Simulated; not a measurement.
**Stress against strain in SrHg**

```xyz
2
Lattice="3.9550 0.0000 0.0000 0.0000 3.9550 0.0000 0.0000 0.0000 3.9550" Properties=species:S:1:pos:R:3 pbc="T T T"
Sr    1.9775    1.9775    1.9775
Hg    0.0000    0.0000    0.0000
```

Atoms are numbered in the order listed.

Conventional cell: a = 3.955 Å, b = 3.955 Å, c = 3.955 Å, α = 90.00°, β = 90.00°, γ = 90.00°. Sr (atom 1) has 8 Hg at 3.43 Å as nearest neighbours. Around Hg (atom 2) lie 8 Sr at 3.43 Å.

The cell is COD entry 1523313, as deposited and not checked against the literature; nothing was relaxed.

No spin–orbit coupling, which matters for the heavy atoms here.

Computed with DFT, PBEsol, all-electron LAPW, scalar-relativistic.

Sampling and basis: a Γ-centred 8×8×8 k mesh, Fermi–Dirac smearing of 0.08 eV, basis error target 1 meV/atom, no spin polarisation.

The strain is applied along the Cartesian axes of the cell as listed (the other components stay zero). Fractional coordinates are held (clamped ions).

σ is the change of stress from the unstrained cell, whose pressure is -0.93 GPa (positive in compression); in σ tension is positive, so slopes are stress–strain coefficients at that pressure. In a metal the k mesh adds noise.

Only quantities that a quadratic follows smoothly over the whole series are listed; rougher ones are left out.

```
εxx = εyy  σzz (GPa)  σxx (GPa)
  -0.0200      -1.21      -1.33
  -0.0100      -0.57      -0.63
   0.0000       0.00       0.00
   0.0200       0.93       1.08
```

Q: Fit the series and read off the stiffness at zero strain.

A: Least-squares fits y = p0 + p1 x + p2 x² to the rows give σzz (GPa): p1 = 53.5, p2 = -350; σxx (GPa): p1 = 60.2, p2 = -320. So 2 C12 = 53 GPa and C11 + C12 = 60 GPa.

Q: One run, at εxx = εyy = 0.0100, is withheld. Predict its row.

A: The fits give 0.50, 0.57; the run gave 0.50, 0.57.

Cost: 5 timed runs behind this (inputs of 2 atoms) took 26 to 27 s of wall time each (median 26 s), on one thread of Arm Neoverse V2. Launch command: `dft run input.yaml --threads 1 --pin off --max-ram 3072MiB --backend cpu --events-out ev --progress --plain --runs-dir out`. The hosts were shared, and the program was a development build.
